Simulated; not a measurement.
## BiPd: the effect of functional

Crystal: BiPd.

```xyz
4
Lattice="4.2300 0.0000 0.0000 -2.1150 3.6633 0.0000 0.0000 0.0000 5.6900" Properties=species:S:1:pos:R:3 pbc="T T T"
Bi    2.1150    1.2211    4.2675
Bi    0.0000    2.4422    1.4225
Pd    0.0000    0.0000    2.8450
Pd    0.0000    0.0000    0.0000
```

Measurements of this composition are mostly on another form, of space group No. 4.

Alike in all runs:

* Program: an electronic-structure code
* Task: projected density of states
* Potentials or basis: built-in PAW
* k mesh: 4 × 4 × 3
* Occupations: fermi-dirac, width 0.05 eV
* Spin: no spin polarisation

Question: One run gave: pressure -2.9 GPa. Which functional did it use?
A. LDA
B. PBE0
C. r2SCAN
D. HSE06
E. r2SCAN0

Answer: A.

```csv
functional,cutoff,pressure (GPa)
LDA,420 eV (not typed: the program's choice for these potentials),-2.9
PBEsol,420 eV (not typed: the program's choice for these potentials),0.0
r2SCAN,500 eV (not typed: the program's choice for these potentials),2.6
HSE06,420 eV (not typed: the program's choice for these potentials),1.5
PBE0,420 eV (not typed: the program's choice for these potentials),1.5
r2SCAN0,500 eV (not typed: the program's choice for these potentials),0.1
```

Caveats: all runs use coarse meshes; spin-orbit coupling is left out, which moves the levels of the heavy elements; the PAW data sets come from PBE, with cores solved anew for the run's functional, which leaves a small shift of forces and pressure; the density of states is complete only up to the lowest level of the last band computed; the thresholds are loose for stress (some runs).

Timing: 6 timed runs behind this (inputs of 4 atoms) needed 3.9 to 45 s of wall time each (median 20 s), on 2 threads of Arm Neoverse V1. Launch command: `dft run input.yaml --threads 2 --pin off --max-ram 5632MiB --backend cpu --events-out ev --progress --plain --runs-dir out`. The hosts were shared, so the times are rough. The program was a development build.
